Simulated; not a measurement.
Runs of the program on CsI. Symmetry: Pm-3m, No. 221, cubic system. The conventional cell has a = 4.567 Å, b = 4.567 Å, c = 4.567 Å, α = 90.00°, β = 90.00°, γ = 90.00°. Around Cs (site symmetry m-3m) lie 8 I at 3.95 Å. I (site symmetry m-3m) is surrounded by 8 Cs at 3.95 Å.

| task | level | spin | cell | k mesh | cutoff (eV) | smearing | points for each segment of the path | mesh quality | gap on the mesh (eV) | pressure (GPa) | relaxed volume (Å³/atom) |
| --- | --- | --- | --- | --- | --- | --- | --- | --- | --- | --- | --- |
| Born charges and dielectric tensor | LDA | off | as given | 6 × 6 × 6 | 420 | fixed | - | not flagged | 3.53 | - | - |
| relaxation of cell and atoms | HSEsol | off | relaxed | 3 × 3 × 3 | 420 | fermi-dirac 0.05 eV | - | coarse | 4.91 | 0.0 | (c) |
| band structure | r2SCAN | SOC, no magnetisation | as given | 5 × 5 × 5 | 500 | fermi-dirac 0.05 eV | 14 | not flagged | 4.38 | 0.4 | - |
| single point | PBE | off | as given | 6 × 6 × 6 | 420 | gaussian 0.022 eV | - | not flagged | 3.89 | 0.8 | - |
| single point | PBE | off | as given | 6 × 6 × 6 | 420 | gaussian 0.02 eV | - | not flagged | 3.89 | 0.8 | - |
| band structure | r2SCAN0 | off | as given | 3 × 3 × 3 | 500 | fermi-dirac 0.05 eV | 4 | coarse | (b) | (a) | - |
| band structure | r2SCANh | off | as given | 3 × 3 × 3 | 500 | fermi-dirac 0.05 eV | 4 | coarse | 5.25 | 0.4 | - |
| relaxation of cell and atoms | revPBE+D4 | off | relaxed | 6 × 6 × 6 | 420 | fermi-dirac 0.05 eV | - | not flagged | 3.91 | 0.0 | 51.00 |

Alike in all rows: potentials or basis built-in PAW.

Q: Fill in the values left out.

A: (a) 0.3; (b) 6.08; (c) 46.46.

Caveats: some runs use coarse meshes; spin-orbit coupling is left out, which moves the levels of the heavy elements (some runs); the PAW data sets come from PBE, with cores solved anew for the run's functional, which leaves a small shift of forces and pressure (some runs); the plane-wave basis is chosen anew once the cell has moved, so the energies of steps on either side of that aren't comparable (some runs); the k mesh misses the band edges, so the gap on the mesh is wider than the one along the path (some runs); the thresholds are loose for stress (some runs); odd divisions of the mesh miss points on the zone boundary, where band edges often lie, so the gap on the mesh can be too wide (some runs).

A k mesh can miss the band edges, and rows without SOC leave out spin-orbit coupling on Cs, I.

Time and hardware: 8 timed runs behind this (inputs of 2 atoms) took 2.4 s to 8.6 min of wall time each (median 54 s), on 2 threads of Intel Xeon at 2.5 GHz (Skylake/Cascade Lake). For example: PBE single point (2 runs), 2.4 to 2.8 s each; revPBE+D4 cell relaxation, 9.4 s; r2SCAN band structure with spin-orbit coupling, 79 s; HSEsol cell relaxation, 2.4 min; r2SCAN0 band structure, 8.5 min; r2SCANh band structure, 8.6 min. Launch command: `dft run input.yaml --threads 2 --pin off --max-ram 5632MiB --backend cpu --events-out ev --progress --plain --runs-dir out`. The times give a sense of scale, and aren't a controlled comparison. The hosts were shared, so the times are rough. The program was a development build.
